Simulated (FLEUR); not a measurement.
# Sc (P6_3/mmc) in FLEUR: further runs

Runs on Sc. Level: LDA. Tasks: equation of state.

All numbers are computed with FLEUR MaX-R8.1 (later development tree); they aren't measurements. Logs are shortened: lines on timing, memory, paths and dates and some standing lists are left out, and cuts for length are marked.

## (1) Starting point

It takes space group P6_3/mmc (No. 194, hexagonal). The conventional cell has a = 3.309 Å, b = 3.309 Å, c = 5.273 Å, α = 90.00°, β = 90.00°, γ = 120.00°. Sc (site symmetry -6m2) is surrounded by 12 Sc at 3.26 to 3.31 Å.

## (2) Equation of state, LDA, 23.50 Å³/atom (volume scaled by 0.94)

Contents of inp.xml:

```xml
<?xml version="1.0" encoding="UTF-8" standalone="no"?>
<fleurInput fleurInputVersion="0.39">
   <comment>
      Sc                                                                                                  
   </comment>
   <calculationSetup>
      <cutoffs Kmax="4.1" Gmax="12.7" GmaxXC="12.7" numbands="0"/>
      <scfLoop itmax="60" minDistance="0.00001" maxIterBroyd="15" imix="Anderson" alpha="0.05" precondParam="0.0" spinf="2.0" sdNocoIR="T"/>
      <coreElectrons ctail="T" frcor="F" kcrel="0" coretail_lmax="0"/>
      <xcFunctional name="vwn" relativisticCorrections="F"/>
      <magnetism jspins="1"/>
      <soc l_soc="F" theta="0.0" phi="0.0" spav="F"/>
      <expertModes spex="0" secvar="F"/>
      <geometryOptimization l_f="F" forcealpha="1.0" forcemix="BFGS" epsdisp="0.00001" epsforce="0.00001"/>
      <ldaU l_linMix="F" mixParam="0.05" spinf="1.0"/>
   </calculationSetup>
   <cell>
      <bzIntegration valenceElectrons="22.0" mode="hist" fermiSmearingEnergy="0.00183747">
         <kPointListSelection listName="default-1"/>
         <!-- k-points included here -->
         <xi:include xmlns:xi="http://www.w3.org/2001/XInclude" href="kpts.xml"> </xi:include>
      </bzIntegration>
      <!-- symmetry operations included here -->
      <xi:include xmlns:xi="http://www.w3.org/2001/XInclude" href="sym.xml"> </xi:include>
      <bulkLattice scale="0.9795861087">
         <bravaisMatrix>
            <row-1>    6.2531037463013996     0.0000000000000000     0.0000000000000000</row-1>
            <row-2>   -3.1265518731506998     5.4153466967537449     0.0000000000000000</row-2>
            <row-3>    0.0000000000000000     0.0000000000000000     9.9650927728531791</row-3>
         </bravaisMatrix>
      </bulkLattice>
   </cell>
   <atomSpecies>
      <species name="Scandium (Sc)" element="Sc" atomicNumber="21">
         <mtSphere radius="2.66" gridPoints="879" logIncrement="0.014"/>
         <atomicCutoffs lmax="11" lnonsphr="8"/>
         <electronConfig flipSpins="F">
            <coreConfig>(1s1/2) (2s1/2) (2p1/2) (2p3/2)</coreConfig>
            <valenceConfig>(3s1/2) (3p1/2) (3p3/2) (4s1/2) (3d3/2) (3d5/2)</valenceConfig>
            <stateOccupation state="(3d3/2)" spinUp="0.200000" spinDown="0.200000"/>
            <stateOccupation state="(3d5/2)" spinUp="0.300000" spinDown="0.300000"/>
         </electronConfig>
         <energyParameters s="4" p="4" d="3" f="4"/>
         <lo type="SCLO" l="0" n="3" eDeriv="0"/>
         <lo type="SCLO" l="1" n="3" eDeriv="0"/>
         <lo type="SCLO" l="1" n="3" eDeriv="1"/>
         <lo type="SCLO" l="2" n="3" eDeriv="2"/>
         <lo type="SCLO" l="3" n="4" eDeriv="2"/>
      </species>
   </atomSpecies>
   <atomGroups>
      <atomGroup species="Scandium (Sc)">
         <relPos label="                   1">-1.000/3.000 1.000/3.000 -1.000/4.000</relPos>
         <relPos label="                   2">1.000/3.000 -1.000/3.000 1.000/4.000</relPos>
         <force calculate="T" relaxXYZ="TTT"/>
      </atomGroup>
   </atomGroups>
   <output dos="F" band="F" slice="F">
      <checks vchk="F" cdinf="F"/>
      <bandDOS minEnergy="-.5*Htr" maxEnergy="0.5*Htr" sigma="0.015" storeEVData="T"/>
      <vacuumDOS vacdos="F" integ="F" star="F" nstars="0" locx1="0.0" locy1="0.0" locx2="0.0" locy2="0.0" nstm="0" tworkf="0.0"/>
      <unfoldingBand unfoldBand="F" supercellX="1" supercellY="1" supercellZ="1"/>
      <plotting iplot="0" polar="F">
         <plot TwoD="T" vec1="  1.0  0.0  0.0" vec2="  0.0  1.0  0.0" vec3="  0.0  0.0  1.0" zero="  0.0  0.0  0.0" file="plot"/>
      </plotting>
      <chargeDensitySlicing numkpt="0" minEigenval="0.0" maxEigenval="0.0" nnne="0" pallst="F"/>
      <specialOutput eonly="F"/>
      <moessbauerParams electricFieldGradient="T" isomerShift="T" coreHyperfine="T" valenceHyperfine="T"/>
      <magneticCircularDichroism mcd="F" energyLo="-10.0" energyUp="0.0"/>
   </output>
  <!-- We include the file relax.xml here to enable relaxations (see documentation) -->
  <xi:include xmlns:xi="http://www.w3.org/2001/XInclude" href="relax.xml"> <xi:fallback/> </xi:include>
</fleurInput>
```

Potentials or basis: all-electron, FLAPW.

Run with:

```
$ inpgen -f crystal.txt -profile fastHighL
$ # inp.xml edited to the form shown
$ fleur_MPI
```

The program printed:

```text
Welcome to FLEUR        (www.flapw.de)
      MaX-Release 8.1          (www.max-centre.eu)

 ========== k-point set info ==========
 Selected k-point list: default-1
 k-point list type: mesh
 9 x 9 x 5
 Number of k points: 36

 ------------Calculation Setup---------------------------
 Number of MPI-tasks      :            1
 Number of PE/node        :            1
 Number of OMP-threads    :            1
 Most efficient MPI parallelization for:
           1           2           3           4           6           9          12          18          36
 Additional eigenvalue parallelization possible
 Number of basis functions:          446
 Approximate size of matrices (H+S) per k-point:         0.003 GB
 --------------------------------------------------------
 Iteration:     1   Distance:       2.78679045 me/bohr^3
 Iteration:     2   Distance:       2.56168932 me/bohr^3
 Iteration:     3   Distance:       1.08000950 me/bohr^3
 Iteration:     4   Distance:       0.31674866 me/bohr^3
 Iteration:     5   Distance:       0.10840921 me/bohr^3
 Iteration:     6   Distance:       0.01252574 me/bohr^3
 Iteration:     7   Distance:       0.01236887 me/bohr^3
 Iteration:     8   Distance:       0.00304259 me/bohr^3
 Iteration:     9   Distance:       0.00024503 me/bohr^3
 Iteration:    10   Distance:       0.00025972 me/bohr^3
 Iteration:    11   Distance:       0.00000565 me/bohr^3

 ********************************************************************
 Run finished successfully
 Stop message:
   all done
 ********************************************************************
```

out.xml (last iteration):

```text
<iteration numberForCurrentRun="   11" overallNumber="   11">
         <energyParameters units="Htr">
            <atomicEP atomType="1" spin="1" branch="4s" branchLowest="-1.54" branchHighest="1.67" value="0.1906155027"/>
            <atomicEP atomType="1" spin="1" branch="4p" branchLowest="-0.74" branchHighest="2.10" value="0.3020894718"/>
            <atomicEP atomType="1" spin="1" branch="3d" branchLowest="-9.99" branchHighest="0.50" value="0.2896516087"/>
            <atomicEP atomType="1" spin="1" branch="4f" branchLowest="-9.99" branchHighest="2.52" value="0.5795432845"/>
            <loAtomicEP atomType="1" spin="1" branch="3s" branchLowest="-16.92" branchHighest="-1.54" value="-1.5552318810"/>
            <loAtomicEP atomType="1" spin="1" branch="3p" branchLowest="-13.80" branchHighest="-0.74" value="-0.7807785735"/>
            <loAtomicEP atomType="1" spin="1" branch="3p" branchLowest="-13.80" branchHighest="-0.74" value="-0.7807785735"/>
            <loAtomicEP atomType="1" spin="1" branch="3d" branchLowest="-9.99" branchHighest="0.50" value="0.2893716089"/>
            <loAtomicEP atomType="1" spin="1" branch="4f" branchLowest="-9.99" branchHighest="2.52" value="0.5795453540"/>
         </energyParameters>
         <eigenvalues>
            <eigenvaluesAt spin="1" ikpt="1" k_x="0.00000000" k_y="0.00000000" k_z="0.00000000">
                      -1.5580307183       -1.5549488838       -0.7913960334       -0.7762004133       -0.7762004133
                      -0.7735936582       -0.7735936582       -0.7728708406        0.0453967646        0.1709314769
                       0.2588462841        0.2944838755        0.2944838755        0.2990271525        0.3107176512
                       0.3107176512        0.3250140508        0.3250140508
            </eigenvaluesAt>
            <eigenvaluesAt spin="1" ikpt="2" k_x="0.00000000" k_y="0.00000000" k_z="0.20000000">
                      -1.5577391162       -1.5552459170       -0.7896866304       -0.7759524179       -0.7759524179
                      -0.7747033172       -0.7738435533       -0.7738435533        0.0553986195        0.1580509615
                       0.2551382658        0.2911692375        0.2911692375        0.2925631785        0.3054555763
                       0.3054555763        0.3352162016        0.3352162016
            </eigenvaluesAt>
            <eigenvaluesAt spin="1" ikpt="3" k_x="0.00000000" k_y="0.00000000" k_z="0.40000000">
                      -1.5569731212       -1.5560208433       -0.7851550337       -0.7794343041       -0.7753024625
                      -0.7753024625       -0.7744969433       -0.7744969433        0.0834374189        0.1227130787
                       0.2604359663        0.2766468775        0.2900965731        0.2900965731        0.2958544949
                       0.2958544949        0.3540571200        0.3540571200
            </eigenvaluesAt>
            <eigenvaluesAt spin="1" ikpt="4" k_x="0.00000000" k_y="0.11111111" k_z="0.00000000">
                      -1.5577527394       -1.5548357647       -0.7906892249       -0.7776555487       -0.7766778224
                      -0.7751038773       -0.7737973817       -0.7731673490        0.0558000752        0.1797249670
                       0.2495828629        0.2786539070        0.3021902702        0.3035509878        0.3108366455
                       0.3171213365        0.3176650319        0.3188945966
            </eigenvaluesAt>
         </eigenvalues>
         <bandgap value="0.0031337203" units="eV"/>
         <sumValenceSingleParticleEnergies value="-14.4678405262" units="Htr"/>
         <FermiEnergy value="0.2352262442" units="Htr"/>
         <valenceDensity>
            <mtCharges spin="1">
               <mtCharge atomType="1" total="9.5745557" s="2.3157402" p="6.1588080" d="1.0934624" f="0.0056989"/>
            </mtCharges>
            <spinDependentCharge spin="1" total="22.0000000" interstitial="2.8508886" mtSpheres="19.1491114"/>
            <totalCharge value="22.0000000000"/>
         </valenceDensity>
         <coreStates atomType="     1" atomicNumber=" 21" spin="1" kinEnergy="    712.2492539455" eigValSum="   -437.9781761936" lostElectrons=" 0.000000">
            <state n="1" l="0" j="0.5" energy="-160.6694971797" weight="1.0000000000"/>
            <state n="2" l="0" j="0.5" energy="-16.9207579328" weight="1.0000000000"/>
            <state n="2" l="1" j="0.5" energy="-13.9130167199" weight="1.0000000000"/>
            <state n="2" l="1" j="1.5" energy="-13.7429081322" weight="2.0000000000"/>
         </coreStates>
         <allElectronCharges>
            <spinDependentCharge spin="1" total="42.0000000" interstitial="2.8508886" mtSpheres="39.1491114"/>
            <totalCharge value="41.9999999995"/>
         </allElectronCharges>
         <moessbauerParams unitsHFF="kG" unitsIS="e/bohr^3" unitsEFG="Htr/bohr^2">
            <coreIsomerShift atomType="1" isTotal="7151.67829">
               <shell n="1" l="0" isomerShift="6581.54453"/>
               <shell n="2" l="0" isomerShift="568.23533"/>
               <shell n="2" l="1" isomerShift="1.89843"/>
            </coreIsomerShift>
            <isomerShift atomType="1" nucleusRadius="0.0000840" averageDensity="7232.29056"/>
            <electricFieldGradient atomType="1" VXX="-0.05693" VYY="-0.05693" VZZ="0.11386" asymParam="0.00000">
            </electricFieldGradient>
         </moessbauerParams>
         <totalEnergy                                    value="    -1525.0402825819" units="Htr">
            <sumOfEigenvalues                            value="     -890.4241929133">
               <coreElectrons value="-875.9563523871"/>
               <valenceElectrons value="-14.4678405262"/>
            </sumOfEigenvalues>
            <densityCoulombPotentialIntegral value="-2328.9338513630"/>
            <densityEffectivePotentialIntegral value="-2427.7191252297"/>
            <chargeDenXCDenIntegral value="-74.6753964194"/>
            <FockExchangeEnergyValence value="0.0000000000"/>
            <FockExchangeEnergyCore value="0.0000000000"/>
            <atomTypeDependentContributions atomType="1">
               <electronNucleiInteractionDifferentMTs value="1807.2529556663"/>
               <MadelungTerm value="-15.9399371310"/>
            </atomTypeDependentContributions>
            <tkbTimesEntropy value="0.0012831137"/>
            <freeEnergy value="-1525.0415656957"/>
            <extrapolationTo0K value="-1525.0409241388"/>
         </totalEnergy>
         <densityConvergence units="me/bohr^3">
            <chargeDensity spin="1" distance="0.0000056511"/>
         </densityConvergence>
      </iteration>
```

It took 20 s on 1 thread of Intel Xeon Platinum 8375C at 2.90GHz (Ice Lake), shared host; peak memory 0.08 GiB.

Results:

- Free energy: -41498.4951 eV
- Band gap on the k mesh: none (metal or under the smearing width)
- Valence electrons inside the program's atomic spheres: Sc 9.57 (radii Sc 2.66 bohr)

## (3) Equation of state, LDA, 24.00 Å³/atom (volume scaled by 0.96)

inp.xml: that of step 2 with these lines changed.

```diff
@@ -24,3 +24,3 @@
       <xi:include xmlns:xi="http://www.w3.org/2001/XInclude" href="sym.xml"> </xi:include>
-      <bulkLattice scale="0.9795861087">
+      <bulkLattice scale="0.9864848297">
          <bravaisMatrix>
```

Potentials or basis: all-electron, FLAPW.

Run with:

```
$ inpgen -f crystal.txt -profile fastHighL
$ # inp.xml edited to the form shown
$ fleur_MPI
```

Wall time 21 s (1 thread of Intel Xeon Platinum 8375C at 2.90GHz (Ice Lake), shared host); peak memory 0.08 GiB.

It converged, with:

| Item | Value |
| --- | --- |
| Free energy | -41498.4769 eV |
| Band gap on the k mesh | none (metal or under the smearing width) |
| Valence electrons inside the program's atomic spheres | Sc 9.55 (radii Sc 2.66 bohr) |

## (4) Equation of state, LDA, 25.00 Å³/atom

inp.xml: that of step 3 with these lines changed.

```diff
@@ -24,3 +24,3 @@
       <xi:include xmlns:xi="http://www.w3.org/2001/XInclude" href="sym.xml"> </xi:include>
-      <bulkLattice scale="0.9864848297">
+      <bulkLattice scale="1.0000000000">
          <bravaisMatrix>
```

Run with:

```
$ inpgen -f crystal.txt -profile fastHighL
$ # inp.xml edited to the form shown
$ fleur_MPI
```

It took 25 s on 1 thread of Intel Xeon Platinum 8375C at 2.90GHz (Ice Lake), shared host; peak memory 0.08 GiB.

The run converged. Its results:

* Free energy: -41498.4216 eV
* Band gap on the k mesh: none (metal or under the smearing width)
* Valence electrons inside the program's atomic spheres: Sc 9.51 (radii Sc 2.66 bohr)

## (5) Equation of state, LDA, 26.00 Å³/atom (volume scaled by 1.04)

inp.xml: that of step 4 with these lines changed.

```diff
@@ -24,3 +24,3 @@
       <xi:include xmlns:xi="http://www.w3.org/2001/XInclude" href="sym.xml"> </xi:include>
-      <bulkLattice scale="1.0000000000">
+      <bulkLattice scale="1.0131594038">
          <bravaisMatrix>
```

Run with:

```
$ inpgen -f crystal.txt -profile fastHighL
$ # inp.xml edited to the form shown
$ fleur_MPI
```

Wall time 26 s (1 thread of Intel Xeon Platinum 8375C at 2.90GHz (Ice Lake), shared host); peak memory 0.08 GiB.

The run converged. Its results:

```
Free energy                                           : -41498.3450 eV
Band gap on the k mesh                                : none (metal or under the smearing width)
Valence electrons inside the program's atomic spheres : Sc 9.47 (radii Sc 2.66 bohr)
```

## (6) Equation of state, LDA, 26.50 Å³/atom (volume scaled by 1.06)

inp.xml: that of step 5 with these lines changed.

```diff
@@ -24,3 +24,3 @@
       <xi:include xmlns:xi="http://www.w3.org/2001/XInclude" href="sym.xml"> </xi:include>
-      <bulkLattice scale="1.0131594038">
+      <bulkLattice scale="1.0196128224">
          <bravaisMatrix>
```

Potentials or basis: all-electron, FLAPW.

Run with:

```
$ inpgen -f crystal.txt -profile fastHighL
$ # inp.xml edited to the form shown
$ fleur_MPI
```

Run time: 26 s. Hardware: 1 thread of Intel Xeon Platinum 8375C at 2.90GHz (Ice Lake), shared host; peak memory 0.08 GiB.

Results (log left out):

```
Free energy                                           : -41498.2999 eV
Band gap on the k mesh                                : none (metal or under the smearing width)
Valence electrons inside the program's atomic spheres : Sc 9.45 (radii Sc 2.66 bohr)
```

## (7) Equation of state, LDA

This step only gathers the single runs of the series.

What came out:

- Equilibrium volume: 22.55 Å³/atom (rough: see the caveat)
- Bulk modulus at fixed shape and positions: 62 GPa (rough)

Energy against volume, from the lowest point:
```
volume (Å³/atom)  energy (meV/atom)
          23.502               0.00
          24.002               9.11
          25.002              36.72
          26.002              75.04
          26.502              97.61
```

Caveat: the minimum lies near or beyond the end of the volumes run; the cell was scaled at fixed shape and fractional positions, which overstates the stiffness of a crystal with free parameters, most of all of layers and chains.
